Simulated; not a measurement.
LaP:

```
La P
1.0
     0.00000    3.01250    3.01250
     3.01250    0.00000    3.01250
     3.01250    3.01250    0.00000
La P
1 1
Direct
  0.00000 0.00000 0.00000
  0.50000 0.50000 0.50000
```

| Quantity | Value |
| --- | --- |
| Program | unnamed code |
| Task | relaxation of cell and atoms |
| Functional | HF |
| Potentials or basis | built-in PAW |
| Cutoff | 420 eV (not typed: the program's choice for these potentials) |
| k mesh | 4 × 4 × 4 |
| Occupations | fermi-dirac, width 0.05 eV |
| Spin | no spin polarisation |

At the start: volume 27.34 Å³/atom.

Question: How do energy, volume and symmetry change on relaxing?

Answer: It ends after 5 steps and the volume is 30.78 Å³/atom (+12.6 %); space group Fm-3m (No. 225, to 0.05 Å).

Step by step:
```csv
step,energy change (eV),largest force (eV/Å),volume (Å³)
1,0.0000,0.0000,54.68
2,-0.2007,0.0000,63.07
3,-0.2086,0.0000,61.82
4,-0.2089,0.0000,61.56
5,-0.2110,0.0000,61.56
```

Final structure:
```xyz
2
Lattice="0.0000 3.1340 3.1340 3.1340 0.0000 3.1340 3.1340 3.1340 0.0000" Properties=species:S:1:pos:R:3 pbc="T T T"
La    0.0000    0.0000    0.0000
P     3.1340    3.1340    3.1340
```

Caveat: the k mesh is coarse (spacing up to 0.45 Å⁻¹), so the values aren't converged, least of all with exact exchange; the magnetic or orbital state may not be the lowest; the plane-wave basis is chosen anew once the cell has moved, so the energies of steps on either side of that aren't comparable; the volume moved by +13 % from the deposited cell, more than functionals usually miss; the PAW data sets come from PBE, with cores solved anew for the run's functional, which leaves a small shift of forces and pressure.

Cost: the HF cell relaxation behind this (2 atoms in its input) took 81 s of wall time on one NVIDIA H100 GPU, with 2 threads of AMD EPYC 7R13 (Zen 3). The host was shared with other jobs. The program was a development build.
